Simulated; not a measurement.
# VRu (Pm-3m): notebook

Runs on VRu. Level: PBEsol. Tasks: single point.

Everything below comes from runs of the program. Logs are shortened: lines on timing, memory, paths and dates and some standing lists are left out, and cuts for length are marked.

## Step 1: The structure

Symmetry: Pm-3m, No. 221, cubic system. The conventional cell has a = 2.990 Å, b = 2.990 Å, c = 2.990 Å, α = 90.00°, β = 90.00°, γ = 90.00°. Ru (site symmetry m-3m) is surrounded by 8 V at 2.59 Å. V (site symmetry m-3m) is surrounded by 8 Ru at 2.59 Å.

## Step 2: Single point, PBEsol, collinear spin, ferromagnetic start

The input, input.yaml:

```yaml
crystal:
  lattice:
    - [2.99, 0.0, 0.0]
    - [0.0, 2.99, 0.0]
    - [0.0, 0.0, 2.99]
  atoms:
    - { symbol: Ru, position: [0.0, 0.0, 0.0], spin: 0.7333333333 }
    - { symbol: V, position: [0.5, 0.5, 0.5], spin: 1.4666666667 }
hamiltonian:
  xc: pbesol
  pseudopotentials: { kind: paw }
magnetization:
  spin_polarized: true
  initial_magnetization: 2.2
  spin_locking: { lock_magnetization: hard }
kpoints:
  mp_grid: { grid: [8, 8, 8] }
scf:
  occupations: { method: fermi_dirac, width: 0.05 }
  lower_state_search: "off"
output:
  forces: true
  stress: true
  eigenvalues: true
```

Potentials or basis: built-in PAW.

The run is started by

```sh
> dft run input.yaml --threads 2 --pin off --max-ram 5632MiB --backend cpu --events-out ev --progress --plain --runs-dir out
```

Standard output:

```text
Warning: output.stress: scf.convergence.dr2_threshold = 1e-7 eV (the SCF's general default) is looser than the 2e-10 eV advised for a printed stress (1e-10 eV for each atom of the cell: 2). What an SCF threshold leaves in a stress goes as its square root, and in the free energy as the threshold itself, and one threshold admits the most on a small cell: of the crystals measured, under no hybrid functional and no lock of the moments, on runs that ended without the residual-converged pass, on stresses that held no estimate of that error, the worst erred by over 100 MPa in a component at 1e-7 eV an atom and by under 5 at 1e-10. Set scf.convergence.dr2_threshold to 2e-10 eV or tighter. The threshold is an SCF's pass mark: one that does not reach it within its budget of iterations ends unconverged, or closes short of it on a stop that the run arms, and scf.convergence.dr2_threshold's page says what that costs each kind of run
Warning: RAYON_NUM_THREADS=2 ignored (pool sized by the plan → 2); use --threads N
Engine: dft, x86_64-unknown-linux-gnu
Pseudopotentials: kind: paw
Pseudopotential: Ru, paw, valence charge 16, recommended cutoff 420 eV (normal), Ru.paw
Pseudopotential: V, paw, valence charge 13, recommended cutoff 420 eV (normal), V.paw
Functional definition: PBEsol
  exchange = pbesol_x
  correlation = pbesol_c
Crystal: 2 atoms, lattice volume = 26.731 Å³
Basis set: ecut = 420 eV, 485 PW (Γ), exchange–correlation on 40×40×40 points (8 copies of the dense FFT grid, shifted against one another)
Bands: 20, of which v1, the nominal top of the filled ones, is band 15 counted from 1 (14 counted from 0)
Symmetry: 48 space group operations
Space group: Pm-3m (ITA 221), of the structure as read, at distance tolerance 3.0e-5 Å
Magnetic group: BNS 221.92 (UNI 1594), of the structure as read, at distance tolerance 3.0e-5 Å
k-points: 35 of 512
Non-local potential: Ru, projectors of the file, l = 0: 3, l = 1: 2, l = 2: 2, l = 3: 1
Non-local potential: V, projectors of the file, l = 0: 3, l = 1: 2, l = 2: 3, l = 3: 1
PAW form: soft (Blöchl's): semilocal exchange-correlation on the pseudo side does not see the compensation charge
PAW frozen core: Ru, regenerated for the run's functional, and the local potential with it (the file was generated under x = pbe(κ = 0.804, μ = 0.2195149727645171), c = pbe(β = 0.06672455060314922))
PAW frozen core: V, regenerated for the run's functional, and the local potential with it (the file was generated under x = pbe(κ = 0.804, μ = 0.2195149727645171), c = pbe(β = 0.06672455060314922))
PAW one-centre angular grid: Ru, 590 points (default); XC on 64 Gauss nodes
PAW one-centre angular grid: V, 590 points (default); XC on 64 Gauss nodes
Initial density: superposition of atomic densities (chi_scale 0.1, normalization cell)
Starting moments: Σ|m| = 2.2 μB on 2 of 2 sites
Initial wavefunctions: pseudopotential atomic-orbital guess
Functional: x = pbesol(κ = 0.804, μ = 0.12345679012345678), c = pbesol(β = 0.046)
SCF iter   1: F=—  HF=-8703.142857 eV  |F-HF|=—  |Δ(HF+E_count)|=         —  Δρ=9.74e-2 (↑9.74e-2 ↓8.37e-2)  dr2=1.26e1  dr2_m=7.03e-2  M=2.200 μB ∫|m|=2.200 μB  β_m=0.30  ethr=3.10e-3  ⟨swp⟩=5.0  Hψ=5319  notcnv=0
preconditioner: auto → none  [metal: Δε(μ)=0.004 eV  Ē_g=5.718 eV  σ=0.050 eV  W_gap=0.02  n_scr=6 (ndim 8)  ℏωp=25.9 eV  f_vac=0.000  D(μ)=3.12/eV (n_scr^D=32)  sad-step TF]
SCF iter   2: F=—  HF=-8701.791514 eV  |F-HF|=—  |Δ(HF+E_count)|=    1.35e0  Δρ=5.39e-2 (↑5.39e-2 ↓2.76e-2)  dr2=1.36e0  dr2_m=8.49e-2  M=2.200 μB ∫|m|=2.200 μB  β_m=0.30  ethr=3.10e-3  ⟨swp⟩=2.2  Hψ=2871  notcnv=0  defer=50
SCF iter   3: F=—  HF=-8701.514156 eV  |F-HF|=—  |Δ(HF+E_count)|=   2.77e-1  Δρ=3.11e-2 (↑3.11e-2 ↓2.13e-2)  dr2=8.91e-1  dr2_m=2.33e-2  M=2.200 μB ∫|m|=2.200 μB  β_m=0.31  ethr=3.10e-3  ⟨swp⟩=2.3  Hψ=2416  notcnv=0  defer=50
SCF iter   4: F=—  HF=-8701.445341 eV  |F-HF|=—  |Δ(HF+E_count)|=   6.88e-2  Δρ=1.41e-2 (↑8.26e-3 ↓1.41e-2)  dr2=8.27e-2  dr2_m=1.12e-2  M=2.200 μB ∫|m|=2.200 μB  β_m=0.57  ethr=3.07e-3  ⟨swp⟩=2.0  Hψ=2054  notcnv=0  defer=50
SCF iter   5: F=—  HF=-8701.463824 eV  |F-HF|=—  |Δ(HF+E_count)|=   1.85e-2  Δρ=1.23e-2 (↑1.23e-2 ↓3.93e-3)  dr2=9.11e-2  dr2_m=4.76e-3  M=2.200 μB ∫|m|=2.200 μB  β_m=0.49  ethr=2.85e-4  ⟨swp⟩=2.3  Hψ=2828  notcnv=0  defer=50
SCF iter   6: F=—  HF=-8701.461357 eV  |F-HF|=—  |Δ(HF+E_count)|=   2.47e-3  Δρ=9.31e-3 (↑9.31e-3 ↓2.27e-3)  dr2=4.77e-2  dr2_m=3.22e-3  M=2.200 μB ∫|m|=2.200 μB  β_m=0.75  ethr=2.85e-4  ⟨swp⟩=1.0  Hψ=1358  notcnv=0  defer=50
SCF iter   7: F=—  HF=-8701.460153 eV  |F-HF|=—  |Δ(HF+E_count)|=   1.20e-3  Δρ=5.45e-3 (↑5.45e-3 ↓1.47e-3)  dr2=1.64e-2  dr2_m=1.05e-3  M=2.200 μB ∫|m|=2.200 μB  β_m=0.87  ethr=1.64e-4  ⟨swp⟩=1.1  Hψ=1362  notcnv=0  defer=50
SCF iter   8: F=—  HF=-8701.459329 eV  |F-HF|=—  |Δ(HF+E_count)|=   8.23e-4  Δρ=1.57e-3 (↑1.57e-3 ↓5.44e-4)  dr2=1.54e-3  dr2_m=8.06e-5  M=2.200 μB ∫|m|=2.200 μB  β_m=0.94  ethr=5.66e-5  ⟨swp⟩=1.4  Hψ=1438  notcnv=0  defer=50
SCF iter   9: F=—  HF=-8701.459240 eV  |F-HF|=—  |Δ(HF+E_count)|=   8.94e-5  Δρ=2.62e-4 (↑2.62e-4 ↓8.21e-5)  dr2=3.50e-5  dr2_m=2.88e-6  M=2.200 μB ∫|m|=2.200 μB  β_m=0.97  ethr=5.30e-6  ⟨swp⟩=1.2  Hψ=1394  notcnv=0  defer=50
SCF iter  10: F=—  HF=-8701.459239 eV  |F-HF|=—  |Δ(HF+E_count)|=   4.46e-7  Δρ=1.35e-5 (↑1.21e-5 ↓1.35e-5)  dr2=7.77e-8  dr2_m=1.77e-8  M=2.200 μB ∫|m|=2.200 μB  β_m=0.97  ethr=3.45e-10  ⟨swp⟩=6.0  Hψ=6195  notcnv=0
SCF iter  11: F=—  HF=-8701.459239 eV  |F-HF|=—  |Δ(HF+E_count)|=   9.22e-8  Δρ=3.42e-5 (↑3.42e-5 ↓1.48e-5)  dr2=8.68e-7  dr2_m=2.41e-8  M=2.200 μB ∫|m|=2.200 μB  β_m=0.65  ethr=2.68e-10  ⟨swp⟩=2.0  Hψ=2327  notcnv=0  recentre
SCF iter  12: F=-8701.459239 eV  HF=-8701.459239 eV  |F-HF|=4.41e-9  |Δ(HF+E_count)|=   7.41e-8  Δρ=2.76e-6 (↑2.76e-6 ↓2.13e-6)  dr2=4.91e-9  dr2_m=4.49e-10  M=2.200 μB ∫|m|=2.200 μB  ethr=2.68e-10  ⟨swp⟩=2.0  Hψ=4745  notcnv=0
SCF 1 converged in 12 iterations: F = -8701.459239 eV  dr2 = 4.91e-9
SCF converged after 12 iterations
Stability checked in part: among states of this total moment the steps that led to this state did not find it unstable. No probe was made; neither looks for a lower state of another moment (fixed_total_moment; see scf.lower_state_search)
Magnetization: 2.2000 μB (15.6000 up, 13.4000 down)
Absolute magnetization: 2.2000 μB (∫|ρ↑−ρ↓|, with the PAW one-centre terms)
Spin contamination: 0.0205 ħ² per cell (⟨S²⟩ above its minimum at these occupations)
Per-site moments (μB) at R_I (Å): [(0.41993943742632145, 1.068134082392632), (1.4037380641537838, 1.068134082392632)]
Free energy (F): -8701.459239 eV
Harris-Foulkes:  -8701.459239 eV  (|F-HF|=4.41e-9)
Internal energy: -8701.435704 eV  (E = F + TS)
E sigma→0 (E₀):  -8701.447472 eV
Entropy (-TS):   -0.023535 eV (-11.768 meV/atom)
Fermi energy:    20.324356 (↑ 21.135172, ↓ 19.513541) eV
--- Per-component energies (eV) ---
  E_band       = -196.489335
  E_kinetic    = 853.428661
  E_local      = -2162.223463  (includes V_loc(G=0)·N_el)
  E_nonlocal   = 303.014009
  E_hartree    = 817.581522
  E_xc         = -319.543781
  E_vxc        = -404.326969  (∫ρ·V_xc dr)
  E_paw        = -4487.133821  (= ΣΔE_a)
  E_vpaw       = -421.545773  (= ΣTr[D̂ρ^β])
  E_aug_tail   = 0.000073  (compensation charges beyond the density's cutoff)
  E_ewald      = -3706.961879
  E_core_change = 0.402975  (= ΣΔE_core)
  E_smearing   = -0.023535  (= −TS)
  E_closure    = 0.000000  (closes the sum)
  Σ components = -8701.459239   (vs F -8701.459239, Δ=0.00e0)
--- Forces (eV/Å), atoms counted from 1 ---
  atom   1  Ru    -0.00000000    -0.00000000     0.00000000
  atom   2  V      0.00000000    -0.00000000    -0.00000000
  max |Σ_I F_I| component: 2.16e-29 eV/Å
--- Stress (GPa, compression-positive) ---
        3.797615       0.000000       0.000000
       -0.000000       3.797615       0.000000
        0.000000      -0.000000       3.797615
  P = ⅓ Tr σ = 3.7976 GPa (37.976 kbar)
--- Band table (eV; the first three rows and the last of 70) ---
  k-point 0 ↑: bands = ["-52.2493", "-43.9453", "-22.2305", "-22.2305", "-22.2305", "-17.8072", "-17.8072", "-17.8072", "12.5294", "14.9129", "14.9129", "18.6229", "18.6229", "18.6229", "21.2922", "21.2922", "22.9360", "22.9360", "22.9360", "29.8616"]
  k-point 1 ↑: bands = ["-52.2467", "-43.9437", "-22.2561", "-22.2246", "-22.2246", "-17.8386", "-17.8105", "-17.8105", "12.8643", "15.0797", "15.1597", "18.5861", "18.5861", "18.7478", "20.9983", "21.4001", "22.4019", "22.4019", "22.7539", "28.6939"]
  k-point 2 ↑: bands = ["-52.2403", "-43.9401", "-22.3177", "-22.2104", "-22.2104", "-17.9138", "-17.8184", "-17.8184", "13.7754", "15.5577", "15.7872", "18.5233", "18.5233", "19.1038", "20.2204", "21.3710", "21.3710", "21.6843", "22.2615", "26.3845"]
  k-point 34 ↓: bands = ["-51.8914", "-42.4858", "-22.0504", "-22.0504", "-22.0504", "-16.5920", "-16.5920", "-16.5920", "16.8854", "16.8854", "16.8854", "19.4015", "19.4015", "19.4015", "21.5404", "21.5404", "23.5300", "23.5300", "30.9905", "30.9905"]
```

Wall time 0.71 s (2 threads of AMD EPYC 9R45 (Zen 5), shared host); peak memory 0.36 GiB.

Results:

```yaml
Free_energy: -8701.4592 eV
Pressure: 3.8 GPa
Net_moment: 2.20 μB per cell
Absolute_moment: 2.20 μB per cell
Site_moments: Ru +0.42; V +1.40 μB
```

Caveat: the total moment is fixed, so each spin has its own Fermi level; the PAW data sets come from PBE, with cores solved anew for the run's functional, which leaves a small shift of forces and pressure; the thresholds are loose for stress.

## Step 3: Single point, PBEsol, collinear spin, ferromagnetic start

The input, input.yaml:

```yaml
crystal:
  lattice:
    - [2.99, 0.0, 0.0]
    - [0.0, 2.99, 0.0]
    - [0.0, 0.0, 2.99]
  atoms:
    - { symbol: Ru, position: [0.0, 0.0, 0.0], spin: 1.0 }
    - { symbol: V, position: [0.5, 0.5, 0.5], spin: 2.0 }
hamiltonian:
  xc: pbesol
  pseudopotentials: { kind: paw }
magnetization:
  spin_polarized: true
  initial_magnetization: 3.0
  spin_locking: { lock_magnetization: hard }
kpoints:
  mp_grid: { grid: [8, 8, 8] }
scf:
  occupations: { method: fermi_dirac, width: 0.05 }
  lower_state_search: "off"
output:
  forces: true
  stress: true
  eigenvalues: true
  write_density: true
  write_potential: true
  elf: true
  volumetric_format: npy
```

Potentials or basis: built-in PAW.

The run is started by

```sh
> dft run input.yaml --threads 2 --pin off --max-ram 5632MiB --backend cpu --events-out ev --progress --plain --runs-dir out
```

It took 0.79 s on 2 threads of AMD EPYC 9R45 (Zen 5), shared host; peak memory 0.37 GiB.

Results (log left out):

| Item | Value |
| --- | --- |
| Free energy | -8700.7278 eV |
| Pressure | 10.9 GPa |
| Net moment | 3.00 μB per cell |
| Absolute moment | 3.00 μB per cell |
| Site moments | Ru +0.87; V +1.61 μB |

Caveat: the total moment is fixed, so each spin has its own Fermi level; the PAW data sets come from PBE, with cores solved anew for the run's functional, which leaves a small shift of forces and pressure; the thresholds are loose for stress.

## Step 4: Single point, PBEsol, collinear spin, ferromagnetic start

The input, input.yaml:

```yaml
crystal:
  lattice:
    - [2.99, 0.0, 0.0]
    - [0.0, 2.99, 0.0]
    - [0.0, 0.0, 2.99]
  atoms:
    - { symbol: Ru, position: [0.0, 0.0, 0.0], spin: 1.2666666667 }
    - { symbol: V, position: [0.5, 0.5, 0.5], spin: 2.5333333333 }
hamiltonian:
  xc: pbesol
  pseudopotentials: { kind: paw }
magnetization:
  spin_polarized: true
  initial_magnetization: 3.8
  spin_locking: { lock_magnetization: hard }
kpoints:
  mp_grid: { grid: [8, 8, 8] }
scf:
  occupations: { method: fermi_dirac, width: 0.05 }
  lower_state_search: "off"
output:
  forces: true
  stress: true
  eigenvalues: true
```

The run is started by

```sh
> dft run input.yaml --threads 2 --pin off --max-ram 5632MiB --backend cpu --events-out ev --progress --plain --runs-dir out
```

It took 0.68 s on 2 threads of AMD EPYC 9R45 (Zen 5), shared host; peak memory 0.37 GiB.

The run converged. Its results:

- Free energy: -8699.8815 eV
- Pressure: 19.4 GPa
- Net moment: 3.80 μB per cell
- Absolute moment: 3.80 μB per cell
- Site moments: Ru +1.22; V +1.91 μB

Caveat: the total moment is fixed, so each spin has its own Fermi level; the PAW data sets come from PBE, with cores solved anew for the run's functional, which leaves a small shift of forces and pressure; the thresholds are loose for stress.

## Step 5: Single point, PBEsol, collinear spin, ferromagnetic start

input.yaml: that of step 4 with these lines changed.

```diff
@@ -6,4 +6,4 @@
   atoms:
-    - { symbol: Ru, position: [0.0, 0.0, 0.0], spin: 1.2666666667 }
-    - { symbol: V, position: [0.5, 0.5, 0.5], spin: 2.5333333333 }
+    - { symbol: Ru, position: [0.0, 0.0, 0.0], spin: 1.5 }
+    - { symbol: V, position: [0.5, 0.5, 0.5], spin: 3.0 }
 hamiltonian:
@@ -13,3 +13,3 @@
   spin_polarized: true
-  initial_magnetization: 3.8
+  initial_magnetization: 4.5
   spin_locking: { lock_magnetization: hard }
```

The run is started by

```sh
> dft run input.yaml --threads 2 --pin off --max-ram 5632MiB --backend cpu --events-out ev --progress --plain --runs-dir out
```

Wall time 0.58 s (2 threads of AMD EPYC 9R45 (Zen 5), shared host); peak memory 0.36 GiB.

It converged, with:

```
Free energy     : -8699.0540 eV
Pressure        : 28.5 GPa
Net moment      : 4.50 μB per cell
Absolute moment : 4.50 μB per cell
Site moments    : Ru +1.57; V +2.12 μB
```

Caveat: the pressure on the cell as given is tens of GPa; the total moment is fixed, so each spin has its own Fermi level; the PAW data sets come from PBE, with cores solved anew for the run's functional, which leaves a small shift of forces and pressure; the thresholds are loose for stress.

## Step 6: Single point, PBEsol, collinear spin, ferromagnetic start

input.yaml: that of step 5 with these lines changed.

```diff
@@ -6,4 +6,4 @@
   atoms:
-    - { symbol: Ru, position: [0.0, 0.0, 0.0], spin: 1.5 }
-    - { symbol: V, position: [0.5, 0.5, 0.5], spin: 3.0 }
+    - { symbol: Ru, position: [0.0, 0.0, 0.0], spin: 2.0 }
+    - { symbol: V, position: [0.5, 0.5, 0.5], spin: 4.0 }
 hamiltonian:
@@ -13,3 +13,3 @@
   spin_polarized: true
-  initial_magnetization: 4.5
+  initial_magnetization: 6.0
   spin_locking: { lock_magnetization: hard }
```

Potentials or basis: built-in PAW.

The run is started by

```sh
> dft run input.yaml --threads 2 --pin off --max-ram 5632MiB --backend cpu --events-out ev --progress --plain --runs-dir out
```

Run time: 0.84 s. Hardware: 2 threads of AMD EPYC 9R45 (Zen 5), shared host; peak memory 0.37 GiB.

Results (log left out):

```
Free energy     : -8696.7179 eV
Pressure        : 52.9 GPa
Net moment      : 6.00 μB per cell
Absolute moment : 6.00 μB per cell
Site moments    : Ru +2.31; V +2.59 μB
```

Caveat: the pressure on the cell as given is tens of GPa; the total moment is fixed, so each spin has its own Fermi level; the PAW data sets come from PBE, with cores solved anew for the run's functional, which leaves a small shift of forces and pressure; the thresholds are loose for stress.

## Step 7: The runs side by side

```csv
fixed moment (μB),pressure (GPa),moment (μB)
2.2,3.8,2.20
3.0,10.9,3.00
3.8,19.4,3.80
4.5,28.5,4.50
6.0,52.9,6.00
```

Alike in all rows: task single point; level PBEsol; potentials or basis built-in PAW; spin collinear, ferromagnetic start; cell as given; k mesh 8 × 8 × 8; cutoff (eV) 420; smearing fermi-dirac 0.05 eV.

Caveats: the total moment is fixed, so each spin has its own Fermi level; the PAW data sets come from PBE, with cores solved anew for the run's functional, which leaves a small shift of forces and pressure; the thresholds are loose for stress; the pressure on the cell as given is tens of GPa (some runs).

Total energies depend on the potentials used, so only differences within one code and one set of settings carry meaning.
